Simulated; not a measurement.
GaSb:

```xyz
2
Lattice="-0.0234 3.0484 3.0398 3.1042 -0.0557 3.0720 3.0283 3.0047 0.0202" Properties=species:S:1:pos:R:3 pbc="T T T"
Sb    4.5817    4.4981    4.5990
Ga    0.0000    0.0000    0.0000
```

The cell isn't the ideal one: cell strained at random at fixed volume.

| Quantity | Value |
| --- | --- |
| Program | unnamed code |
| Task | relaxation of cell and atoms |
| Functional | PBEsol |
| Potentials or basis | built-in PAW |
| Cutoff | 420 eV |
| Density cutoff | 1680 eV |
| k mesh | 6 × 6 × 6 |
| Occupations | tetrahedron |
| Spin | spin-orbit coupling, no magnetisation |

At the start: volume 28.62 Å³/atom.

Problem. How do energy, volume and symmetry change on relaxing?

Solution. Over 5 steps the energy falls by 6.7 meV/atom and the volume is 28.61 Å³/atom (-0.1 %); space group F-43m (No. 216, to 0.05 Å).

The path:
```csv
step,energy change (eV),largest force (eV/Å),volume (Å³)
1,0.0000,0.2585,57.25
2,-0.0124,0.1116,57.07
3,-0.0133,0.0050,57.26
4,-0.0133,0.0007,57.22
5,-0.0133,0.0007,57.22
```

Final structure:
```yaml
crystal:
  lattice:
    - [0.00079, 3.05957, 3.05868]
    - [3.05823, 0.00303, 3.05643]
    - [3.06116, 3.06033, 0.00004]
  atoms:
    - { symbol: Sb, position: [0.74995, 0.75049, 0.74979] }
    - { symbol: Ga, position: [0.00005, 0.99951, 0.00021] }
```

Caveat: with tetrahedron occupations forces and stress needn't match the slope of the energy.

The PBEsol cell relaxation with spin-orbit coupling behind this (2 atoms in its input) took 2.3 min of wall time on 2 threads of Arm Neoverse V1. The host was shared with other jobs. The program was a development build.
